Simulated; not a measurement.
# Relaxation: ThIr2

The input file (plane waves):

```yaml
crystal:
  lattice:
    - [0.0, 3.824243, 3.824243]
    - [3.824243, 0.0, 3.824243]
    - [3.824243, 3.824243, 0.0]
  atoms:
    - { symbol: Ir, position: [0.625, 0.625, 0.625] }
    - { symbol: Ir, position: [0.125, 0.625, 0.625] }
    - { symbol: Ir, position: [0.625, 0.625, 0.125] }
    - { symbol: Ir, position: [0.625, 0.125, 0.625] }
    - { symbol: Th, position: [0.0, 0.0, 0.0] }
    - { symbol: Th, position: [0.25, 0.25, 0.25] }
  symmetry: { tolerance: 0.0003 }
kpoints:
  mp_grid: { grid: [8, 8, 8], shift: [0, 0, 0] }
magnetization:
  spin_polarized: false
scf:
  occupations: { method: fermi_dirac }
  lower_state_search: "off"
hamiltonian:
  pseudopotentials: { kind: paw }
  xc: pbe
basis:
  ecutwfc: 420
  fft_grid_basis: typed
relax:
  max_steps: 80
  cell: { p_target: 0.0 }
output:
  forces: true
  stress: true
  eigenvalues: true
  bader: true
  populations: true
  elf: true
  write_potential: true
  volumetric_format: npy
  dos:
    e_range: [-12, 8]
    de: 0.05
    projected: { site_lists: { Ir: [Ir], Th: [Th] } }
  write_density: true
checkpoint:
  read: saved_state
```

Launch command:

```bash
dft run input.yaml --threads 2 --pin off --max-ram 3584MiB --backend cpu --events-out ev --progress --plain --runs-dir out
```

Origin of the cell: a database entry, scaled a little.

The smearing width isn't typed, so it takes its default of 0.1 eV.

The saved state is a converged single point of the same cell.

Steps («new basis» is an SCF on plane waves selected anew at the same cell):

```tsv
step	ΔF (meV/atom)	max force component (eV/Å)	P (GPa)	volume (Å³)	SCF iterations	step was
1	0.0	0.000	5.17	111.86	6	accepted
2	30.8	0.000	-10.15	121.32	6	rejected
3	-6.9	0.000	-0.51	114.88	8	accepted
4	-7.0	0.000	-0.02	114.60	6	accepted
5	-7.2	0.000	-0.03	114.60	9	new basis
```

Step 1, with forces in eV/Å:

```xyz
6
Lattice="0.000 3.824 3.824 3.824 0.000 3.824 3.824 3.824 0.000" Properties=species:S:1:pos:R:3:forces:R:3 pbc="T T T" step=1
Ir    4.780    4.780    4.780    0.000    0.000    0.000
Ir    4.780    2.868    2.868    0.000    0.000    0.000
Ir    2.868    2.868    4.780    0.000    0.000    0.000
Ir    2.868    4.780    2.868    0.000    0.000    0.000
Th    0.000    0.000    0.000    0.000    0.000    0.000
Th    1.912    1.912    1.912    0.000    0.000    0.000
```

Step 3, with forces in eV/Å:

```xyz
6
Lattice="0.000 3.858 3.858 3.858 0.000 3.858 3.858 3.858 0.000" Properties=species:S:1:pos:R:3:forces:R:3 pbc="T T T" step=3
Ir    4.823    4.823    4.823    0.000    0.000    0.000
Ir    4.823    2.894    2.894    0.000    0.000    0.000
Ir    2.894    2.894    4.823    0.000    0.000    0.000
Ir    2.894    4.823    2.894    0.000    0.000    0.000
Th    0.000    0.000    0.000    0.000    0.000    0.000
Th    1.929    1.929    1.929    0.000    0.000    0.000
```

Step 5, with forces in eV/Å:

```xyz
6
Lattice="0.000 3.855 3.855 3.855 0.000 3.855 3.855 3.855 0.000" Properties=species:S:1:pos:R:3:forces:R:3 pbc="T T T" step=5
Ir    4.819    4.819    4.819    0.000    0.000    0.000
Ir    4.819    2.891    2.891    0.000    0.000    0.000
Ir    2.891    2.891    4.819    0.000    0.000    0.000
Ir    2.891    4.819    2.891    0.000    0.000    0.000
Th    0.000    0.000    0.000    0.000    0.000    0.000
Th    1.928    1.928    1.928    0.000    0.000    0.000
```

* Free energy lowered by: 7.2 meV/atom
* Volume change: 2.45 %
* Final pressure: -0.03 GPa
* Relaxation steps listed: 5
* Formation energy (elements under the same functional, gases as molecules, uncorrected): -0.806 eV/atom

Caveats: no moments, though an odd count or open d shells may carry them; no spin-orbit coupling, though heavy elements are present; the relaxation held the start's symmetry, so the end may be a saddle point.

It ran for 50 s on 2 threads of Arm Neoverse V1, on a shared host, peak memory 0.53 GiB, from a saved density.
